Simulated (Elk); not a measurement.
DyAg (Pm-3m), Elk, DFT, LDA (Perdew-Wang)+U, all-electron APW+lo, Dirac cores, scalar-relativistic bands with second-variational spin-orbit coupling.

Command: `OMP_NUM_THREADS=2 elk`

```
tasks
  0
  15

xctype
  3

rgkmax
  7.5

gmaxvr
  14.0

lmaxapw
  9

lmaxo
  7

lmaxi
  2

nrmtscf
  1.5

nempty
  14

epspot
  1e-06

epsengy
  1e-05

maxscl
  160

lradstp
  4

swidth
  0.0018375

reducebf
  0.5

spinpol
  .true.

cmagz
  .true.

spinorb
  .true.

sppath
  './'

avec
  6.84647774952 0.00000000000 0.00000000000
  0.00000000000 6.84647774952 0.00000000000
  0.00000000000 0.00000000000 6.84647774952

atoms
  2
  'Dy.in'
  1
  0.500000000000 0.500000000000 0.500000000000   0.00000 0.00000 -0.50000
  'Ag.in'
  1
  0.000000000000 0.000000000000 0.000000000000   0.00000 0.00000 0.00000

ngridk
  9 9 9

dft+u
  1 1
  1 3 0.165372 0.018375

wplot
  90 100 1
  0 0.33
```

Task: How does this run end?

Result: No converged result was reached.
```
┌─────────────────────────────────┐
│ Elk code version 11.2.3 started │
└─────────────────────────────────┘

┌──────────────────┐
│ Current task : 0 │
└──────────────────┘

[remarks of the patched build are left out]
Info(findsymcrys): atomic basis shift (lattice) :
  0.5000000000      0.5000000000      0.5000000000
See GEOMETRY.OUT for new atomic positions

Warning(linengy): could not find 1 linearisation energies in s.c. loop 112

Warning(linengy): could not find 3 linearisation energies in s.c. loop 114

Warning(linengy): could not find 1 linearisation energies in s.c. loop 116

Warning(linengy): could not find 1 linearisation energies in s.c. loop 118

Warning(linengy): could not find 1 linearisation energies in s.c. loop 119

Warning(linengy): could not find 1 linearisation energies in s.c. loop 120

Warning(linengy): could not find 1 linearisation energies in s.c. loop 121

Warning(linengy): could not find 1 linearisation energies in s.c. loop 122

Warning(linengy): could not find 1 linearisation energies in s.c. loop 123

Warning(linengy): could not find 1 linearisation energies in s.c. loop 124

Warning(linengy): could not find 1 linearisation energies in s.c. loop 125

Warning(linengy): could not find 1 linearisation energies in s.c. loop 126

Warning(linengy): could not find 1 linearisation energies in s.c. loop 127

Warning(linengy): could not find 1 linearisation energies in s.c. loop 128

Warning(linengy): could not find 1 linearisation energies in s.c. loop 129

Warning(linengy): could not find 1 linearisation energies in s.c. loop 130

Warning(linengy): could not find 1 linearisation energies in s.c. loop 131

Warning(linengy): could not find 1 linearisation energies in s.c. loop 132

Warning(linengy): could not find 1 linearisation energies in s.c. loop 133

Warning(linengy): could not find 1 linearisation energies in s.c. loop 134

Warning(linengy): could not find 1 linearisation energies in s.c. loop 135

Warning(linengy): could not find 1 linearisation energies in s.c. loop 136

Warning(linengy): could not find 1 linearisation energies in s.c. loop 137

Warning(linengy): could not find 1 linearisation energies in s.c. loop 138

Warning(linengy): could not find 1 linearisation energies in s.c. loop 139

Warning(linengy): could not find 1 linearisation energies in s.c. loop 140

Warning(linengy): could not find 1 linearisation energies in s.c. loop 141

Warning(linengy): could not find 1 linearisation energies in s.c. loop 142

Warning(linengy): could not find 1 linearisation energies in s.c. loop 143

Warning(linengy): could not find 1 linearisation energies in s.c. loop 144

Warning(linengy): could not find 1 linearisation energies in s.c. loop 145

Warning(linengy): could not find 1 linearisation energies in s.c. loop 146

Warning(linengy): could not find 1 linearisation energies in s.c. loop 147

Warning(linengy): could not find 1 linearisation energies in s.c. loop 148

Warning(linengy): could not find 1 linearisation energies in s.c. loop 149

Warning(linengy): could not find 1 linearisation energies in s.c. loop 150

Warning(linengy): could not find 1 linearisation energies in s.c. loop 151

Warning(linengy): could not find 1 linearisation energies in s.c. loop 152

Warning(linengy): could not find 1 linearisation energies in s.c. loop 153

Warning(linengy): could not find 1 linearisation energies in s.c. loop 154

Warning(linengy): could not find 1 linearisation energies in s.c. loop 155

Warning(linengy): could not find 1 linearisation energies in s.c. loop 156
[...]

Warning(gndstate): failed to reach self-consistency after 160 loops

Warning(linengy): could not find 1 linearisation energies in s.c. loop 160

[remarks of the patched build are left out]
┌───────────────────┐
│ Current task : 15 │
└───────────────────┘

[remarks of the patched build are left out]
Warning(linengy): could not find 1 linearisation energies in s.c. loop 1

Info(writelsj):
 muffin-tin L, S and J expectation values written to LSJ.OUT

┌──────────────────┐
│ Elk code stopped │
└──────────────────┘

--- INFO.OUT, end ---
1                    :    1.055981730
  species : 2 (Ag)
   atom 1                    :  -0.2466697908E-01
 total in muffin-tins        :    1.031314751
 total moment                :    1.032975292

RMS change in Kohn-Sham potential (target) :   0.1899493338E-03 (  0.1000000000E-05)
Absolute change in total energy (target)   :   0.1092770020E-02 (  0.1000000000E-04)

┌───────────────────┐
│ Loop number : 160 │
└───────────────────┘

Reached self-consistent loops maximum

Energies :
 Fermi                       :     0.42939034011610
 sum of occupied eigenvalues :     -10933.006305746
 electron kinetic            :      18841.487214989
 core electron kinetic       :      18512.392837058
 Coulomb                     :     -35869.354513132
 Coulomb potential           :     -29253.834046474
 nuclear-nuclear             :     -1723.6650416590
 electron-nuclear            :     -39081.040247099
 Hartree                     :      4935.3507756263
 Madelung                    :     -21242.437489895
 xc potential                :     -520.63999191410
 xc effective B-field        :    -0.19355001618774E-01
 external B-field            :      0.0000000000000
 exchange                    :     -381.56472944888
 correlation                 :     -10.882306426796
 DFT+U                       :     0.74647775125774
 electron entropic           :    -0.25128044191273E-03
 total energy                :     -17419.568107548
 (external B-field energy excluded from total)

Density of states at Fermi energy :    22.93875958
 (states/Hartree/unit cell)

Estimated indirect band gap :   0.9920324583E-03
 from k-point 27 to k-point 99
Estimated direct band gap   :   0.6678500054E-02
 at k-point 63

Charges :
 core                        :    74.00000000
 valence                     :    39.00000000
 interstitial                :    4.226265104
 muffin-tins (core leakage)
  species : 1 (Dy)
   atom 1                    :    62.83657363     ( -0.1054182995E-05)
  species : 2 (Ag)
   atom 1                    :    45.93716126     ( -0.1153524089E-05)
 total in muffin-tins        :    108.7737349
 total calculated charge     :    112.9999558
 total charge                :    113.0000000
 error                       :   0.4423785015E-04

Moments :
 interstitial                :   0.1461234815E-02
 muffin-tins
  species : 1 (Dy)
   atom 1                    :    1.055745498
  species : 2 (Ag)
   atom 1                    :  -0.2473475596E-01
 total in muffin-tins        :    1.031010742
 total moment                :    1.032471977

┌──────────────────────────────┐
│ Self-consistent loop stopped │
└──────────────────────────────┘

Warning : forces or DFT+U at lmaxo under 8 : 7

Wrote STATE.OUT
```

Timing: the Elk run behind this (2 atoms in its input) lasted 17 min of wall time on 2 threads of Arm Neoverse V1. The host was shared, so the time is rough.
